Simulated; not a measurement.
ScS:

```xyz
2
Lattice="0.0000 2.5830 2.5830 2.5830 0.0000 2.5830 2.5830 2.5830 0.0000" Properties=species:S:1:pos:R:3 pbc="T T T"
Sc    2.5830    2.5830    2.5830
S     0.0000    0.0000    0.0000
```

```yaml
Program: an electronic-structure code
Task: relaxation of cell and atoms
Functional: PBEsol
Dispersion: D4
Potentials_or_basis: built-in PAW
Cutoff: "420 eV (not typed: the program's choice for these potentials)"
k_mesh: 9 × 9 × 9
Occupations: fermi-dirac, width 0.05 eV
Spin: no spin polarisation
```

At the start: volume 17.23 Å³/atom.

Problem. Where does the relaxation end?

Solution. It ends after 4 steps and the volume is 16.71 Å³/atom (-3.0 %); space group Fm-3m (No. 225, to 0.05 Å).

The path:
| step | energy change (eV) | largest force (eV/Å) | volume (Å³) |
| --- | --- | --- | --- |
| 1 | 0.0000 | 0.0000 | 34.47 |
| 2 | -0.0112 | 0.0000 | 33.32 |
| 3 | -0.0113 | 0.0000 | 33.42 |
| 4 | -0.0112 | 0.0000 | 33.42 |

Final structure:
```
Sc S
1.0
     0.00000    2.55664    2.55664
     2.55664    0.00000    2.55664
     2.55664    2.55664    0.00000
Sc S
1 1
Direct
  0.50000 0.50000 0.50000
  0.00000 0.00000 0.00000
```

Caveat: the plane-wave basis is chosen anew once the cell has moved, so the energies of steps on either side of that aren't comparable; the PAW data sets come from PBE, with cores solved anew for the run's functional, which leaves a small shift of forces and pressure.

Time and hardware: the PBEsol+D4 cell relaxation behind this (2 atoms in its input) took 2.3 s of wall time on 2 threads of Arm Neoverse V2, with a peak memory of 0.31 GiB. The command was `dft run input.yaml --threads 2 --pin off --max-ram 5632MiB --backend cpu --events-out ev --progress --plain --runs-dir out`. The host was shared, and the program was a development build.
